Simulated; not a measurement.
Space group I4/mmm (No. 139). a = 4.569 Å, b = 4.569 Å, c = 11.330 Å, α = 90.00°, β = 90.00°, γ = 90.00°
```json
{"atom": "Ba", "site": "2a", "symmetry": "4/mmm", "x": "0.0000", "y": "0.0000", "z": "0.0000"}
{"atom": "Al", "site": "4d", "symmetry": "-4m2", "x": "0.5000", "y": "0.0000", "z": "0.2500"}
{"atom": "Al", "site": "4e", "symmetry": "4mm", "x": "0.0000", "y": "0.0000", "z": "0.3810"}
```

Equation of state of this BaAl$_{4}$ structure (not necessarily the ground state), with shape and atoms relaxed at each volume where symmetry leaves them free. It has no gap at any of these volumes. Level of theory: DFT PBE, scalar-relativistic, plane waves, PAW.

Settings: cutoff 420 eV, Γ-centred mesh 12×12×12 on the computed 5-atom cell, Gaussian smearing of 0.10 eV; no spin polarisation.

```json
{"V (Å³/atom)": "20.818", "E − E(largest V) (meV/atom)": "35.21", "P (GPa)": "8.48"}
{"V (Å³/atom)": "21.527", "E − E(largest V) (meV/atom)": "3.67", "P (GPa)": "5.84"}
{"V (Å³/atom)": "22.237", "E − E(largest V) (meV/atom)": "-17.03", "P (GPa)": "3.58"}
{"V (Å³/atom)": "22.947", "E − E(largest V) (meV/atom)": "-28.45", "P (GPa)": "1.64"}
{"V (Å³/atom)": "23.657", "E − E(largest V) (meV/atom)": "-31.96", "P (GPa)": "-0.01"}
{"V (Å³/atom)": "24.366", "E − E(largest V) (meV/atom)": "-28.71", "P (GPa)": "-1.42"}
{"V (Å³/atom)": "25.076", "E − E(largest V) (meV/atom)": "-19.67", "P (GPa)": "-2.63"}
{"V (Å³/atom)": "26.022", "E − E(largest V) (meV/atom)": "0.00", "P (GPa)": "-3.97"}
```

Problem. Fit a third-order Birch–Murnaghan equation to E(V).

Solution. V0 = 23.65 Å³/atom, B0 = 51 GPa, B0' = 4.2.

Spin-orbit coupling is left out, which matters for the bands of heavy elements.

Wall time of the runs with 5 atoms in the input, where recorded: PBE fixed-volume relaxation (7 runs), 68 to 86 s each; PBE cell relaxation, 96 s. They ran on one thread of AMD EPYC 7R43 (Zen 3). Launch command: `dft run input.yaml --threads 1 --pin off --max-ram 2560MiB --backend cpu --events-out ev --progress --plain --runs-dir out`. The times give a sense of scale, and aren't a controlled comparison. The hosts were shared, and the program was a development build.
